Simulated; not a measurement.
A SnAu cell: a random packing of atoms, relaxed.

```
CELL_PARAMETERS angstrom
5.71418 -0.53347 0.55865
-0.54507 5.39903 -0.05630
0.65621 -0.09925 5.79739
ATOMIC_POSITIONS crystal
Sn 0.52060 0.15891 0.91991
Sn 0.29224 0.65965 0.35104
Sn 0.92868 0.72668 0.91706
Sn 0.77772 0.68111 0.43977
Au 0.42021 0.64099 0.86352
Au 0.03445 0.23387 0.85013
Au 0.41044 0.18371 0.42243
Au 0.92135 0.20034 0.37626
```

Theory: DFT PBEsol, scalar-relativistic, plane waves, PAW.

Settings: cutoff 420 eV, Γ-centred mesh 6×6×6 on the computed 8-atom cell, Gaussian smearing of 0.10 eV; no spin polarisation.

Q: Describe its local order.

A: Counting as bonded all pairs within 1.3 times the summed covalent radii:

| atom → neighbour | mean count | mean length (Å) | spread (Å) |
| --- | --- | --- | --- |
| Au → Au | 3.50 | 3.01 | 0.21 |
| Au → Sn | 5.00 | 2.94 | 0.18 |
| Sn → Au | 5.00 | 2.94 | 0.18 |
| Sn → Sn | 3.00 | 3.17 | 0.27 |

Angles between all pairs of such bonds at an atom (mean ± spread): 98 ± 32° at Au, 98 ± 32° at Sn.

Q: Does it have a gap?

A: It has no gap on the mesh. Levels at Γ next to the Fermi level (eV from it): -2.63, -2.28, -2.09, -0.93, -0.54, -0.17, 0.30, 0.68, 0.90, 1.79, 2.37, 3.04. It lies 0.05 eV/atom below the elements' standard states (static lattices, no corrections for gases).

The final mesh leaves forces up to 0.16 eV/Å and stresses up to 0.8 GPa: the relaxation ran on a coarser mesh, so the cell's shape, its bonds and its energy belong partly to that mesh.

The relaxation stopped before its thresholds.

Spin-orbit coupling is left out, which matters for the bands of heavy elements.

Cost: 2 runs of about 16 core-minutes in all (earlier runs that led there not counted), on Intel Xeon Processor @ 2.50GHz (Skylake/Cascade Lake) (shared hosts).